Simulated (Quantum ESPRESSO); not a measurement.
# Nb (Im-3m) in Quantum ESPRESSO: a series of runs

One crystal, Nb, is run at these levels: LDA, PBEsol, PBE; tasks: band structure.

All numbers are computed with Quantum ESPRESSO 7.5; they aren't measurements. Logs are shortened: lines on timing, memory, paths and dates and some standing lists are left out, and cuts for length are marked.

## Step 1: Starting point

Symmetry: Im-3m, No. 229, cubic system. The conventional cell has a = 3.328 Å, b = 3.328 Å, c = 3.328 Å, α = 90.00°, β = 90.00°, γ = 90.00°. Around Nb (site symmetry m-3m) lie 8 Nb at 2.88 Å.

## Step 2: Band structure, LDA

pw.in reads:

```
&CONTROL
  calculation = 'scf'
  prefix = 'pwscf'
  outdir = './tmp'
  pseudo_dir = './pseudo'
  tprnfor = .true.
  tstress = .true.
  disk_io = 'low'
/
&SYSTEM
  ibrav = 0
  nat = 1
  ntyp = 1
  ecutwfc = 70
  nbnd = 12
  input_dft = 'pz'
  occupations = 'smearing'
  smearing = 'fd'
  degauss = 0.00367493
/
&ELECTRONS
  conv_thr = 2d-10
  electron_maxstep = 120
  mixing_beta = 0.5
/
ATOMIC_SPECIES
Nb    92.9064 Nb_ONCV_PBE-1.2.upf
CELL_PARAMETERS bohr
  -3.1444097851    3.1444097851    3.1444097851
   3.1444097851   -3.1444097851    3.1444097851
   3.1444097851    3.1444097851   -3.1444097851
ATOMIC_POSITIONS bohr
Nb     0.0000000000    0.0000000000    0.0000000000
K_POINTS automatic
11 11 11 0 0 0
```

bands.in reads:

```
&CONTROL
  calculation = 'bands'
  prefix = 'pwscf'
  outdir = './tmp'
  pseudo_dir = './pseudo'
  disk_io = 'low'
  verbosity = 'high'
/
&SYSTEM
  ibrav = 0
  nat = 1
  ntyp = 1
  ecutwfc = 70
  nbnd = 12
  input_dft = 'pz'
  occupations = 'smearing'
  smearing = 'fd'
  degauss = 0.00367493
/
&ELECTRONS
  conv_thr = 1d-08
  electron_maxstep = 120
  mixing_beta = 0.5
  diago_full_acc = .true.
  startingwfc = 'random'
/
ATOMIC_SPECIES
Nb    92.9064 Nb_ONCV_PBE-1.2.upf
CELL_PARAMETERS bohr
  -3.1444097851    3.1444097851    3.1444097851
   3.1444097851   -3.1444097851    3.1444097851
   3.1444097851    3.1444097851   -3.1444097851
ATOMIC_POSITIONS bohr
Nb     0.0000000000    0.0000000000    0.0000000000
K_POINTS crystal
60
 0.0000000000  0.0000000000  0.0000000000 1
 0.0416666667 -0.0416666667  0.0416666667 1
 0.0833333333 -0.0833333333  0.0833333333 1
 0.1250000000 -0.1250000000  0.1250000000 1
 0.1666666667 -0.1666666667  0.1666666667 1
 0.2083333333 -0.2083333333  0.2083333333 1
 0.2500000000 -0.2500000000  0.2500000000 1
 0.2916666667 -0.2916666667  0.2916666667 1
 0.3333333333 -0.3333333333  0.3333333333 1
 0.3750000000 -0.3750000000  0.3750000000 1
 0.4166666667 -0.4166666667  0.4166666667 1
 0.4583333333 -0.4583333333  0.4583333333 1
 0.5000000000 -0.5000000000  0.5000000000 1
 0.4375000000 -0.4375000000  0.5000000000 1
 0.3750000000 -0.3750000000  0.5000000000 1
 0.3125000000 -0.3125000000  0.5000000000 1
 0.2500000000 -0.2500000000  0.5000000000 1
 0.1875000000 -0.1875000000  0.5000000000 1
 0.1250000000 -0.1250000000  0.5000000000 1
 0.0625000000 -0.0625000000  0.5000000000 1
 0.0000000000  0.0000000000  0.5000000000 1
 0.0000000000  0.0000000000  0.4444444444 1
 0.0000000000  0.0000000000  0.3888888889 1
 0.0000000000  0.0000000000  0.3333333333 1
 0.0000000000  0.0000000000  0.2777777778 1
 0.0000000000  0.0000000000  0.2222222222 1
 0.0000000000  0.0000000000  0.1666666667 1
 0.0000000000  0.0000000000  0.1111111111 1
 0.0000000000  0.0000000000  0.0555555556 1
 0.0000000000  0.0000000000  0.0000000000 1
 0.0227272727  0.0227272727  0.0227272727 1
 0.0454545455  0.0454545455  0.0454545455 1
 0.0681818182  0.0681818182  0.0681818182 1
 0.0909090909  0.0909090909  0.0909090909 1
 0.1136363636  0.1136363636  0.1136363636 1
 0.1363636364  0.1363636364  0.1363636364 1
 0.1590909091  0.1590909091  0.1590909091 1
 0.1818181818  0.1818181818  0.1818181818 1
 0.2045454545  0.2045454545  0.2045454545 1
 0.2272727273  0.2272727273  0.2272727273 1
 0.2500000000  0.2500000000  0.2500000000 1
 0.2708333333  0.1875000000  0.2708333333 1
 0.2916666667  0.1250000000  0.2916666667 1
 0.3125000000  0.0625000000  0.3125000000 1
 0.3333333333  0.0000000000  0.3333333333 1
 0.3541666667 -0.0625000000  0.3541666667 1
 0.3750000000 -0.1250000000  0.3750000000 1
 0.3958333333 -0.1875000000  0.3958333333 1
 0.4166666667 -0.2500000000  0.4166666667 1
 0.4375000000 -0.3125000000  0.4375000000 1
 0.4583333333 -0.3750000000  0.4583333333 1
 0.4791666667 -0.4375000000  0.4791666667 1
 0.5000000000 -0.5000000000  0.5000000000 1
 0.2500000000  0.2500000000  0.2500000000 1
 0.2083333333  0.2083333333  0.2916666667 1
 0.1666666667  0.1666666667  0.3333333333 1
 0.1250000000  0.1250000000  0.3750000000 1
 0.0833333333  0.0833333333  0.4166666667 1
 0.0416666667  0.0416666667  0.4583333333 1
 0.0000000000  0.0000000000  0.5000000000 1
```

Potentials or basis: SG15 PBE 1.2.

On the command line:

```bash
$ OMP_NUM_THREADS=1 pw.x -in pw.in > pw.out
$ OMP_NUM_THREADS=1 pw.x -in bands.in > bands.out
```

pw.out:

```text
This program is part of the open-source Quantum ESPRESSO suite
     for quantum simulation of materials; please cite
         "P. Giannozzi et al., J. Phys.:Condens. Matter 21 395502 (2009);
         "P. Giannozzi et al., J. Phys.:Condens. Matter 29 465901 (2017);
         "P. Giannozzi et al., J. Chem. Phys. 152 154105 (2020);
     in publications or presentations arising from this work. More details at

     IMPORTANT: XC functional enforced from input :
     Exchange-correlation= PZ
                           (   1   1   0   0   0   0   0)
     Any further DFT definition will be discarded
     Please, verify this is what you really want

     Message from routine setup:
     using ibrav=0 with symmetry is DISCOURAGED, use correct ibrav instead

     G-vector sticks info
     --------------------
     sticks:   dense  smooth     PW     G-vecs:    dense   smooth      PW
     Sum         623     623    201                 9909     9909    1745

     Using Slab Decomposition

     bravais-lattice index     =            0
     lattice parameter (alat)  =       5.4463  a.u.
     unit-cell volume          =     124.3591 (a.u.)^3
     number of atoms/cell      =            1
     number of atomic types    =            1
     number of electrons       =        13.00
     number of Kohn-Sham states=           12
     kinetic-energy cutoff     =      70.0000  Ry
     charge density cutoff     =     280.0000  Ry
     scf convergence threshold =      2.0E-10
     mixing beta               =       0.5000
     number of iterations used =            8  plain     mixing
     Exchange-correlation= PZ
                           (   1   1   0   0   0   0   0)

     celldm(1)=   5.446278  celldm(2)=   0.000000  celldm(3)=   0.000000
     celldm(4)=   0.000000  celldm(5)=   0.000000  celldm(6)=   0.000000

     crystal axes: (cart. coord. in units of alat)
               a(1) = (  -0.577350   0.577350   0.577350 )
               a(2) = (   0.577350  -0.577350   0.577350 )
               a(3) = (   0.577350   0.577350  -0.577350 )

     reciprocal axes: (cart. coord. in units 2 pi/alat)
               b(1) = ( -0.000000  0.866025  0.866025 )
               b(2) = (  0.866025 -0.000000  0.866025 )
               b(3) = (  0.866025  0.866025  0.000000 )

     PseudoPot. # 1 for Nb read from file:
     Nb_ONCV_PBE-1.2.upf
     Pseudo is Norm-conserving, Zval = 13.0
     Generated using ONCVPSP code by D. R. Hamann
     Using radial grid of  602 points,  6 beta functions with:
                l(1) =   0
                l(2) =   0
                l(3) =   1
                l(4) =   1
                l(5) =   2
                l(6) =   2

     atomic species   valence    mass     pseudopotential
     Nb               13.00    92.90640     Nb( 1.00)

     48 Sym. Ops., with inversion, found

   Cartesian axes

     site n.     atom                  positions (alat units)
         1        Nb     tau(   1) = (   0.0000000   0.0000000   0.0000000  )

     number of k points=    56  Fermi-Dirac smearing, width (Ry)=  0.0037
                       cart. coord. in units 2pi/alat
        k(    1) = (   0.0000000   0.0000000   0.0000000), wk =   0.0015026
        k(    2) = (   0.0787296   0.0787296   0.0000000), wk =   0.0180316
        k(    3) = (   0.1574592   0.1574592   0.0000000), wk =   0.0180316
        k(    4) = (   0.2361887   0.2361887   0.0000000), wk =   0.0180316
        k(    5) = (   0.3149183   0.3149183   0.0000000), wk =   0.0180316
        k(    6) = (   0.3936479   0.3936479   0.0000000), wk =   0.0180316
[... 48 lines left out ...]
        k(   55) = (  -0.7872958  -0.0787296  -0.0787296), wk =   0.0120210
        k(   56) = (  -0.0000000  -0.0000000   0.7872958), wk =   0.0090158

     Dense  grid:     9909 G-vectors     FFT dimensions: (  30,  30,  30)

     Initial potential from superposition of free atoms

     starting charge      12.8845, renormalised to      13.0000
     Starting wfcs are random

     Self-consistent Calculation

     iteration #  1     ecut=    70.00 Ry     beta= 0.50
     Davidson diagonalization with overlap
     ethr =  1.00E-02,  avg # of iterations =  8.1

     Threshold (ethr) on eigenvalues was too large:
     Diagonalizing with lowered threshold

     Davidson diagonalization with overlap
     ethr =  5.39E-04,  avg # of iterations =  1.4

     total energy              =    -113.95849085 Ry
     estimated scf accuracy    <       0.06641585 Ry

     iteration #  2     ecut=    70.00 Ry     beta= 0.50
     Davidson diagonalization with overlap
     ethr =  5.11E-04,  avg # of iterations =  2.1

     total energy              =    -113.97002579 Ry
     estimated scf accuracy    <       0.00095104 Ry

     iteration #  3     ecut=    70.00 Ry     beta= 0.50
     Davidson diagonalization with overlap
     ethr =  7.32E-06,  avg # of iterations =  4.2

     total energy              =    -113.97017311 Ry
     estimated scf accuracy    <       0.00012729 Ry

     iteration #  4     ecut=    70.00 Ry     beta= 0.50
     Davidson diagonalization with overlap
     ethr =  9.79E-07,  avg # of iterations =  1.3

     total energy              =    -113.97017752 Ry
     estimated scf accuracy    <       0.00000335 Ry

     iteration #  5     ecut=    70.00 Ry     beta= 0.50
     Davidson diagonalization with overlap
     ethr =  2.58E-08,  avg # of iterations =  2.2

     total energy              =    -113.97017829 Ry
     estimated scf accuracy    <       0.00000003 Ry

     iteration #  6     ecut=    70.00 Ry     beta= 0.50
     Davidson diagonalization with overlap
     ethr =  1.97E-10,  avg # of iterations =  2.6

     total energy              =    -113.97017830 Ry
     estimated scf accuracy    <          4.6E-10 Ry

     iteration #  7     ecut=    70.00 Ry     beta= 0.50
     Davidson diagonalization with overlap
     ethr =  3.54E-12,  avg # of iterations =  2.5

     total energy              =    -113.97017830 Ry
     estimated scf accuracy    <          3.9E-10 Ry

     iteration #  8     ecut=    70.00 Ry     beta= 0.50
     Davidson diagonalization with overlap
     ethr =  2.98E-12,  avg # of iterations =  2.1

     End of self-consistent calculation

          k = 0.0000 0.0000 0.0000 (  1253 PWs)   bands (ev):

   -36.8072 -12.1988 -12.1988 -12.1988  11.4027  17.6679  17.6679  17.6679
    20.5189  20.5189  31.5946  31.5946

          k = 0.0787 0.0787 0.0000 (  1230 PWs)   bands (ev):

   -36.7891 -12.3096 -12.2325 -12.1995  11.7333  17.4687  17.6141  17.9886
    20.2388  20.5230  31.8499  32.1672

          k = 0.1575 0.1575 0.0000 (  1238 PWs)   bands (ev):

   -36.7406 -12.5999 -12.3224 -12.2019  12.5979  16.9819  17.3651  18.9180
    19.9337  20.5709  32.1473  33.4327

          k = 0.2362 0.2362 0.0000 (  1232 PWs)   bands (ev):

   -36.6763 -12.9652 -12.4378 -12.2052  13.5116  16.4243  17.2547  20.0914
    20.3476  20.7210  31.3654  32.7427

          k = 0.3149 0.3149 0.0000 (  1236 PWs)   bands (ev):

   -36.6166 -13.2882 -12.5417 -12.2082  13.7801  15.9710  18.0897  20.4429
    20.9656  22.0327  29.9923  30.7903

          k = 0.3936 0.3936 0.0000 (  1228 PWs)   bands (ev):

   -36.5807 -13.4748 -12.6024 -12.2101  13.6724  15.7227  19.3071  20.5679
    21.1768  23.3822  29.0771  29.2856

          k = 0.1575 0.0787 0.0787 (  1227 PWs)   bands (ev):

   -36.7558 -12.5089 -12.2705 -12.2262  12.3409  17.2151  17.3183  18.6739
    19.8673  20.6338  32.3207  33.0033

          k = 0.2362 0.1575 0.0787 (  1235 PWs)   bands (ev):

   -36.6994 -12.8201 -12.3794 -12.2394  13.3114  16.7025  16.9847  19.7209
    19.9504  20.8381  32.2594  33.2379

          k = 0.3149 0.2362 0.0787 (  1238 PWs)   bands (ev):

   -36.6374 -13.1418 -12.5088 -12.2455  13.9765  16.2003  17.2081  20.0370
    21.0448  21.6015  30.8274  31.8993

          k = 0.3936 0.3149 0.0787 (  1230 PWs)   bands (ev):

   -36.5894 -13.3790 -12.6075 -12.2493  13.9686  15.8696  18.2376  20.4072
    21.2901  23.2533  29.5094  30.0699

          k = 0.4724 0.3936 0.0787 (  1229 PWs)   bands (ev):

   -36.5714 -13.4658 -12.6441 -12.2507  13.8813  15.7546  18.8835  20.4359
    21.5219  24.0478  28.7658  29.4246

          k = 0.3149 0.1575 0.1575 (  1236 PWs)   bands (ev):

   -36.6451 -13.0624 -12.4930 -12.2899  14.2065  16.3356  16.6618  19.7232
    21.1198  21.5946  31.4365  32.7294

          k = 0.3936 0.2362 0.1575 (  1226 PWs)   bands (ev):

   -36.5946 -13.2538 -12.6465 -12.3121  14.5972  16.0208  17.0505  20.0607
    21.2847  23.4832  29.8609  31.4781

          k = 0.4724 0.3149 0.1575 (  1226 PWs)   bands (ev):

   -36.5644 -13.3562 -12.7513 -12.3207  14.5038  15.9060  17.7171  20.3523
    21.4934  25.0610  28.3592  30.2789
[... 163 lines left out ...]
   -36.4998 -13.2108 -13.0367 -12.5550  15.2054  15.4072  16.9855  20.5680
    21.6945  26.5719  28.1667  29.5870

          k =-0.0000-0.0000 0.4724 (  1232 PWs)   bands (ev):

   -36.5673 -12.9566 -12.7011 -12.7011  15.0314  15.8505  18.5308  18.5308
    20.1529  22.0543  31.9528  34.5394

          k =-0.0000-0.0787 0.5511 (  1228 PWs)   bands (ev):

   -36.5176 -13.1214 -12.8150 -12.7412  15.0185  15.2725  18.6769  19.1075
    21.4669  22.8891  31.3098  32.5118

          k =-0.0000-0.1575 0.6298 (  1230 PWs)   bands (ev):

   -36.4878 -13.2522 -12.8816 -12.7288  14.6281  15.2611  18.5793  19.2318
    22.8991  24.7956  28.7179  30.7346

          k = 0.0787-0.0787 0.6298 (  1233 PWs)   bands (ev):

   -36.4800 -13.1733 -12.9615 -12.7723  14.6715  14.9033  18.7105  20.2276
    22.0378  24.5639  29.5325  30.3455

          k =-0.7873-0.1575-0.1575 (  1227 PWs)   bands (ev):

   -36.4659 -13.1929 -13.0311 -12.7672  14.5220  14.7693  18.6060  20.7349
    22.4591  26.5320  27.6580  29.0521

          k =-0.0000-0.0000 0.6298 (  1232 PWs)   bands (ev):

   -36.4726 -13.0801 -12.9332 -12.9332  14.4853  14.7139  20.0994  20.0994
    21.6194  23.5507  30.5573  30.5573

          k =-0.0000-0.0787 0.7086 (  1233 PWs)   bands (ev):

   -36.4457 -13.1494 -13.0022 -12.9498  14.1460  14.3278  20.4950  20.7058
    22.7030  25.2510  28.1628  28.8290

          k =-0.7873-0.0787-0.0787 (  1234 PWs)   bands (ev):

   -36.4328 -13.1056 -13.1056 -12.9611  14.0282  14.0282  20.6087  22.2997
    22.2997  26.9177  26.9177  27.3048

          k =-0.0000-0.0000 0.7873 (  1248 PWs)   bands (ev):

   -36.4205 -13.0928 -13.0727 -13.0727  13.7735  13.8260  22.2367  22.2367
    22.6815  25.7723  27.0051  27.0051

     the Fermi energy is    17.2771 ev

!    total energy              =    -113.97017830 Ry
     estimated scf accuracy    <          1.2E-12 Ry
     smearing contrib. (-TS)   =      -0.00110275 Ry
     internal energy E=F+TS    =    -113.96907555 Ry

     The total energy is F=E-TS. E is the sum of the following terms:
     one-electron contribution =     -17.71682358 Ry
     hartree contribution      =      15.08765583 Ry
     xc contribution           =     -13.54246806 Ry
     ewald contribution        =     -97.79743974 Ry

     convergence has been achieved in   8 iterations

     Forces acting on atoms (cartesian axes, Ry/au):

     atom    1 type  1   force =     0.00000000    0.00000000    0.00000000

     Total force =     0.000000     Total SCF correction =     0.000000

     Computing stress (Cartesian axis) and pressure

          total   stress  (Ry/bohr**3)                   (kbar)     P=     -109.28
  -0.00074287  -0.00000000  -0.00000000         -109.28       -0.00       -0.00
  -0.00000000  -0.00074287  -0.00000000           -0.00     -109.28       -0.00
  -0.00000000  -0.00000000  -0.00074287           -0.00       -0.00     -109.28

=------------------------------------------------------------------------------=
   JOB DONE.
=------------------------------------------------------------------------------=
```

It took 21 s on 1 thread of Intel Xeon Platinum 8259CL at 2.50GHz (Skylake/Cascade Lake), shared host; peak memory 0.09 GiB.

What came out:

```yaml
Free_energy: -1550.6433 eV
Pressure: -10.9 GPa
Band_gap_on_the_k_mesh: none (metal or under the smearing width)
```

Levels at the corners of the path, in eV from the Fermi level:
| point | band 2 | band 3 | band 4 | band 5 | band 6 | band 7 | band 8 | band 9 | band 10 | band 11 |
| --- | --- | --- | --- | --- | --- | --- | --- | --- | --- | --- |
| Γ | -29.48 | -29.48 | -29.48 | -5.87 | 0.39 | 0.39 | 0.39 | 3.24 | 3.24 | 14.32 |
| H | -30.37 | -30.37 | -30.37 | -3.59 | -3.59 | 5.56 | 5.56 | 5.56 | 8.94 | 8.94 |
| N | -30.78 | -29.89 | -29.49 | -3.63 | -1.59 | 2.28 | 3.26 | 3.93 | 6.32 | 11.67 |
| Γ | -29.48 | -29.48 | -29.48 | -5.87 | 0.39 | 0.39 | 0.39 | 3.24 | 3.24 | 14.32 |
| P | -30.14 | -30.14 | -30.14 | -1.03 | -1.03 | -1.03 | 4.06 | 4.06 | 9.10 | 11.83 |
| H | -30.37 | -30.37 | -30.37 | -3.59 | -3.59 | 5.56 | 5.56 | 5.56 | 8.94 | 8.94 |
| P | -30.14 | -30.14 | -30.14 | -1.03 | -1.03 | -1.03 | 4.06 | 4.06 | 9.10 | 11.83 |
| N | -30.78 | -29.89 | -29.49 | -3.63 | -1.59 | 2.28 | 3.26 | 3.93 | 6.32 | 11.67 |

Caveat: the potentials were made for another functional, which shifts forces and pressure.

## Step 3: Band structure, PBEsol

Edit pw.in of step 2 so:

```diff
@@ -15,3 +15,3 @@
   nbnd = 12
-  input_dft = 'pz'
+  input_dft = 'pbesol'
   occupations = 'smearing'
```

Edit bands.in of step 2 so:

```diff
@@ -14,3 +14,3 @@
   nbnd = 12
-  input_dft = 'pz'
+  input_dft = 'pbesol'
   occupations = 'smearing'
```

Potentials or basis: SG15 PBE 1.2.

On the command line:

```bash
$ OMP_NUM_THREADS=1 pw.x -in pw.in > pw.out
$ OMP_NUM_THREADS=1 pw.x -in bands.in > bands.out
```

pw.out:

```text
This program is part of the open-source Quantum ESPRESSO suite
     for quantum simulation of materials; please cite
         "P. Giannozzi et al., J. Phys.:Condens. Matter 21 395502 (2009);
         "P. Giannozzi et al., J. Phys.:Condens. Matter 29 465901 (2017);
         "P. Giannozzi et al., J. Chem. Phys. 152 154105 (2020);
     in publications or presentations arising from this work. More details at

     IMPORTANT: XC functional enforced from input :
     Exchange-correlation= PBESOL
                           (   1   4  10   8   0   0   0)
     Any further DFT definition will be discarded
     Please, verify this is what you really want

     Message from routine setup:
     using ibrav=0 with symmetry is DISCOURAGED, use correct ibrav instead

     G-vector sticks info
     --------------------
     sticks:   dense  smooth     PW     G-vecs:    dense   smooth      PW
     Sum         623     623    201                 9909     9909    1745

     Using Slab Decomposition

     bravais-lattice index     =            0
[... 174 lines left out ...]
     ethr =  4.78E-12,  avg # of iterations =  2.0

     End of self-consistent calculation

          k = 0.0000 0.0000 0.0000 (  1253 PWs)   bands (ev):

   -36.8290 -12.2032 -12.2032 -12.2032  11.4836  17.7742  17.7742  17.7742
    20.6185  20.6185  31.6698  31.6698
[... 273 lines left out ...]
   -36.4470 -13.0862 -13.0662 -13.0662  13.8721  13.9232  22.3120  22.3120
    22.7562  25.8445  27.0700  27.0700

     the Fermi energy is    17.3671 ev

!    total energy              =    -114.00113205 Ry
     estimated scf accuracy    <          5.6E-13 Ry
     smearing contrib. (-TS)   =      -0.00106593 Ry
     internal energy E=F+TS    =    -114.00006612 Ry

     The total energy is F=E-TS. E is the sum of the following terms:
     one-electron contribution =     -17.75098064 Ry
     hartree contribution      =      15.13348243 Ry
     xc contribution           =     -13.58512817 Ry
     ewald contribution        =     -97.79743974 Ry

     convergence has been achieved in   8 iterations

     Forces acting on atoms (cartesian axes, Ry/au):

     atom    1 type  1   force =     0.00000000    0.00000000    0.00000000

     Total force =     0.000000     Total SCF correction =     0.000000

     Computing stress (Cartesian axis) and pressure

          total   stress  (Ry/bohr**3)                   (kbar)     P=      -76.22
  -0.00051813   0.00000000   0.00000000          -76.22        0.00        0.00
   0.00000000  -0.00051813   0.00000000            0.00      -76.22        0.00
   0.00000000   0.00000000  -0.00051813            0.00        0.00      -76.22

=------------------------------------------------------------------------------=
   JOB DONE.
=------------------------------------------------------------------------------=
```

It took 21 s on 1 thread of Intel Xeon Platinum 8259CL at 2.50GHz (Skylake/Cascade Lake), shared host; peak memory 0.09 GiB.

Results:

```
Free energy            : -1551.0644 eV
Pressure               : -7.6 GPa
Band gap on the k mesh : none (metal or under the smearing width)
```

Levels at the corners of the path, in eV from the Fermi level:
| point | band 4 | band 5 | band 6 | band 7 | band 8 | band 9 |
| --- | --- | --- | --- | --- | --- | --- |
| Γ | -29.57 | -5.88 | 0.41 | 0.41 | 0.41 | 3.25 |
| H | -30.45 | -3.59 | -3.59 | 5.54 | 5.54 | 5.54 |
| N | -29.58 | -3.62 | -1.57 | 2.22 | 3.27 | 3.94 |
| Γ | -29.57 | -5.88 | 0.41 | 0.41 | 0.41 | 3.25 |
| P | -30.22 | -1.05 | -1.05 | -1.05 | 4.07 | 4.07 |
| H | -30.45 | -3.59 | -3.59 | 5.54 | 5.54 | 5.54 |
| P | -30.22 | -1.05 | -1.05 | -1.05 | 4.07 | 4.07 |
| N | -29.58 | -3.62 | -1.57 | 2.22 | 3.27 | 3.94 |

Caveat: the potentials were made for another functional, which shifts forces and pressure.

[end of part 1 of 2]
